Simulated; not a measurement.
# ZrRh3: how the energy converges with the cutoff

ZrRh3, P1, a = 3.958 Å, b = 3.919 Å, c = 3.886 Å, α, β, γ = 90.2°, 89.5°, 90.0°. The program: PBE, PAW, cutoff varied, Γ-centred 8×8×8 mesh on 4 atoms, Gaussian smearing 0.10 eV; no spin polarisation. Single points at one geometry with displaced atoms, the cutoff alone changed; ΔE is the energy at zero smearing over the run at 600 eV. The runs up to 350 eV lie under the cutoff recommended for these PAW datasets.

```tsv
cutoff (eV)	ΔE (meV/atom)
200	8499.37
250	1173.86
300	126.75
350	12.15
420	?
```

Assume ΔE falls exponentially with the cutoff, fit y = ln ΔE against x, the cutoff in eV, to the other rows, and predict the missing value.

y = 9.048, 7.068, 4.842, 2.497. Means x = 275.0, y = 5.8637; Σ(Δx)² = 12500, ΣΔxΔy = -547.0; the slope is their ratio. y = 17.90 − 0.04376 x, a factor of ten per 53 eV. At 420 eV this gives ΔE = 0.62 meV/atom. The run gave 2.15, a ratio of 0.29. Between neighbouring rows the decay runs from a factor of ten per 49 eV to one per 93 eV, so one exponential is only a rough guide. The fast fall gives way to a slow tail, so a fit to low cutoffs promises convergence too early.

Run times: 6 of the runs behind this (PBE single point; inputs of 4 atoms) took 5.1 to 15 s of wall time each (median 6.9 s), on 2 threads (processor not recorded). The program was a development build.
